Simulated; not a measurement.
Crystal: CuAu3.

```
Au Cu
1.0
     3.98000    0.00000    0.00000
     0.00000    3.98000    0.00000
     0.00000    0.00000    3.98000
Au Cu
3 1
Direct
  0.50000 0.50000 0.00000
  0.50000 0.00000 0.50000
  0.00000 0.50000 0.50000
  0.00000 0.00000 0.00000
```

| Quantity | Value |
| --- | --- |
| Program | unnamed code |
| Task | single point |
| Functional | PBE |
| Potentials or basis | all-electron LAPW, scalar-relativistic |
| Cutoff | 263 eV (chosen from the basis error) |
| Basis error allowed | 0.001 eV/atom |
| k mesh | 7 × 7 × 7 |
| Occupations | fermi-dirac, width 0.05 eV |
| Spin | no spin polarisation |

On this cell: pressure 7.8 GPa; largest force zero by symmetry; band gap on the k mesh none (metal or under the smearing width).

The same run follows on a disturbed copy (atoms moved at random, drawn with an rms of 0.05 Å):

```xyz
4
Lattice="3.9800 0.0000 0.0000 0.0000 3.9800 0.0000 0.0000 0.0000 3.9800" Properties=species:S:1:pos:R:3 pbc="T T T"
Au    2.0776    1.9893   -0.0131
Au    1.9556   -0.0263    1.9586
Au    0.0194    1.9762    1.9259
Cu    0.0041    0.0183    0.0332
```

Task: What does the disturbed cell give?

Result: The energy (extrapolated to zero smearing) moves by +12.6 meV/atom; pressure 8.4 GPa; largest force 0.681 eV/Å; band gap on the k mesh none (metal or under the smearing width).

Forces in eV/Å, atoms in the order of the input:
```
Au  -0.467 -0.098 -0.486
Au   0.268  0.210  0.306
Au   0.111 -0.022  0.514
Cu   0.088 -0.090 -0.335
```

Stress tensor (GPa, compression positive):
```
 8.38 -0.12  0.46
-0.12  8.39  0.13
 0.46  0.13  8.38
```

Cost: of two timed runs behind this (PBE single point; inputs of 4 atoms), the shorter needed 18 s of wall time and the longer 4.5 min, on 2 threads of Intel Xeon Platinum 8488C (Sapphire Rapids). Launch command: `dft run input.yaml --threads 2 --pin off --max-ram 6144MiB --backend cpu --events-out ev --progress --plain --runs-dir out`. The hosts were shared, so the times are rough. The program was a development build.
